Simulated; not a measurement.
RbCl: pressure against volume

RbCl, Pm-3m, a = 3.998 Å. This isn't the usual stable structure of the compound. The program: PBE, PAW, 420 eV, Γ-centred 6×6×6 mesh on 2 atoms, Gaussian smearing 0.02 eV; no spin polarisation. Symmetry fixes shape and atoms, so the cell is only scaled; pressure is positive in compression.

```
V (Å³/atom) P (GPa)
     28.128     2.97
     29.087        ?
     30.046     1.25
     31.005     0.59
     31.964     0.04
     32.922    -0.42
     33.881    -0.80
     35.160    -1.22
```

Q: Take V0 = 31.964 Å³/atom, count pressures from its P0 = 0.04 GPa, fit the third-order Birch–Murnaghan form to the other rows, and predict the missing pressure.

A: With the Eulerian strain f = ½[(V0/V)^(2/3) − 1] and y = (P − P0)/[3f(1 + 2f)^(5/2)], the form is the line y = B0 + 1.5 B0 (B0′ − 4) f. Rows (f, y): 0.04448, 17.74; 0.02106, 17.27; 0.01026, 16.98; -0.00975, 16.52; -0.01904, 16.20; -0.03078, 15.99. Means f = 0.002705, y = 16.783; Σ(Δf)² = 0.003888, ΣΔfΔy = 0.09291; the slope is their ratio. y = 16.72 + 23.90 f GPa, so B0 = 16.7 GPa and B0′ = 4 + 2 × (23.90)/(3 × 16.72) = 4.95. At V = 29.087, f = 0.03245, y = 17.496 and P = 2.03 GPa. The run gave 2.03 GPa, the same to the digits shown.

Wall-clock times with 2 atoms in the input, where recorded: PBE single point (7 runs), 1.1 to 1.4 s each; PBE cell relaxation, 5.1 s. They ran on one thread of Arm Neoverse V1. The times give a sense of scale, and aren't a controlled comparison. The hosts were shared with other jobs. The program was a development build.
